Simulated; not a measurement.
## SCF questions for FeO

The cell (2 atoms) is FeO as an experimental structure (space group Fm-3m). Source: COD entry 9008636; it may be a high-temperature, high-pressure or metastable form.

```yaml
crystal:
  lattice:
    - [0.00000, 2.15540, 2.15540]
    - [2.15540, 0.00000, 2.15540]
    - [2.15540, 2.15540, 0.00000]
  atoms:
    - { symbol: Fe, position: [0.00000, 0.00000, 0.00000] }
    - { symbol: O, position: [0.50000, 0.50000, 0.50000] }
```

Atoms are numbered from 1 in the order listed.

Level of theory: DFT, r2SCAN, PAW, plane waves, scalar-relativistic.

```
Plane-wave cutoff : 500 eV
k-point mesh      : 8×8×8 (Γ-centred)
Occupations       : Fermi–Dirac smearing, 0.05 eV
Spin              : collinear, starting moments Fe1 4.00 μB
```

The total moment includes the space between the atomic spheres.

The starting density is a sum of atomic densities. β is the mixing step of the charge; the magnetisation has a step of its own, which the program sets unless it is named.

A semilocal functional without U tends to delocalise d and f electrons, and can give a metal where the real compound is an insulator. With one magnetic atom in the cell its copies can only be parallel; orders in a larger cell may lie lower. Only one magnetic start was run, with no search, so the state need not be the lowest.

Default run: converged in 12 iterations, spin-polarised, site moments Fe1 3.53, O2 0.29 μB, total 4.00 μB per cell, no gap on the k-mesh. The search for lower states is off, and runs that name a mixer don't switch to direct minimisation.

(1) Change to Fermi–Dirac width 0.001 eV, no switch to direct minimisation (limit 80 iterations). Does it converge, and to what?

(2) Change to Fermi–Dirac width 0.003 eV, no switch to direct minimisation (limit 80 iterations). Does it converge, and to what?

(3) Outcome with linear mixing, β 0.05, no preconditioner (limit 80 iterations)?

Results:

(1) Converged in 12 iterations: free energy shifted by +3.1 meV/atom, zero-width estimate unchanged, pressure -6.3 GPa against -6.2.

(2) Converged in 12 iterations: free energy shifted by +3.0 meV/atom, zero-width estimate unchanged, pressure -6.3 GPa against -6.2.

(3) Not converged after 80 iterations. The residual is still falling at the end, but too slowly: by 4.9 decades in 80 iterations (from 5.3e+00 to 6.1e-05 eV); the run has run out of iterations.

Cost: 4 timed runs behind this (inputs of 2 atoms; 1 unconverged or failed) lasted 2.3 to 8.6 s of wall time each, on 2 threads of Arm Neoverse V2. Launch command: `dft run input.yaml --threads 2 --pin off --max-ram 5120MiB --backend cpu --events-out ev --progress --plain --runs-dir out`. The hosts were shared with other jobs. The program was a development build.
